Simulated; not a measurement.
**Defect calculation, host MoS2**

These are results of DFT PBE+D3(BJ), scalar-relativistic, plane waves, PAW, not measurements. Settings: 420 eV cutoff, 2×2×2 k-mesh, shifted by half a step, Gaussian smearing of 0.01 eV, collinear spin.

Host crystal, relaxed:

```
CELL_PARAMETERS angstrom
3.14950 0.00000 0.00000
-1.57475 2.72755 0.00000
0.00000 0.00000 6.64569
ATOMIC_POSITIONS crystal
Mo 0.00000 0.00000 0.00000
S 0.33333 0.66667 0.23576
S 0.33333 0.66667 0.76424
```

Supercell of 36 atoms, rows in host cell vectors: 2 2 -1; 0 -2 -1; -2 0 -1. Atoms relax at the host's cell, keeping the symmetry that the supercell leaves at the site. The cell is small, so energies carry finite-size errors of tenths of an eV. The host's Kohn–Sham gap is 1.20 eV. Atoms are taken from and returned to the elements' standard states. Charged cells are corrected for image charges with the computed static dielectric tensor (mean 11.0) and aligned with the host's potential at far atoms (alignment terms reach 0.07 eV). No band-filling term is added, and the Fermi level counts from the host's valence band top.

Starting moments were lost in some runs.

The defect is a foreign atom on a Mo site at (0.000, 0.000, 0.000) of the host cell.

| charge | E_f at the valence band top (eV) | over the neutral state (eV) | moment (μB) | largest move (Å) | atoms near the site |
| --- | --- | --- | --- | --- | --- |
| +1 | 2.46 | -0.71 | 0.00 | 0.03 | 6 S at 2.37 Å |
| 0 | 3.18 | 0.00 | 1.00 | 0.03 | 6 S at 2.37 Å |
| -1 | 4.34 | 1.16 | 2.00 | 0.04 | 6 S at 2.38 Å |

Among the charges computed the stable one is +1 at the valence band top, changing to 0 at 0.71 eV, changing to -1 at 1.16 eV. In charge +1, 0, -1 the cell has partly filled bands: a level of the defect may be part filled, the carrier may sit in the host's bands, or levels may cross between the k points, so transitions that involve it are doubtful.

Question: Which element is it? Judge by the nearest distance in charge 0 and covalent radii.
A. C
B. O
C. Ta
D. Ru
E. Cl

Answer: D. The nearest neighbour is S at 2.37 Å, and the summed covalent radii with S are 1.81 Å for C, 2.07 Å for Cl, 1.71 Å for O, 2.51 Å for Ru, 2.75 Å for Ta, so Ru fits best. Bonds can miss such sums by a tenth of an ångström or more.

This form isn't the usual stable structure of the compound.

Wall times with 36 atoms in the input, where recorded: PBE+D3(BJ) single point, 5.1 s on 4 threads of AMD EPYC 9R45 (Zen 5); PBE+D3(BJ) relaxation (3 runs), 5.9 to 14 min each on 4 threads of AMD EPYC 7571. Launch command: `dft run input.yaml --threads 4 --pin off --max-ram 10240MiB --backend cpu --events-out ev --progress --plain --runs-dir out`. Each time covers all that its run computed. The machines were shared with other jobs. The program was a development build.
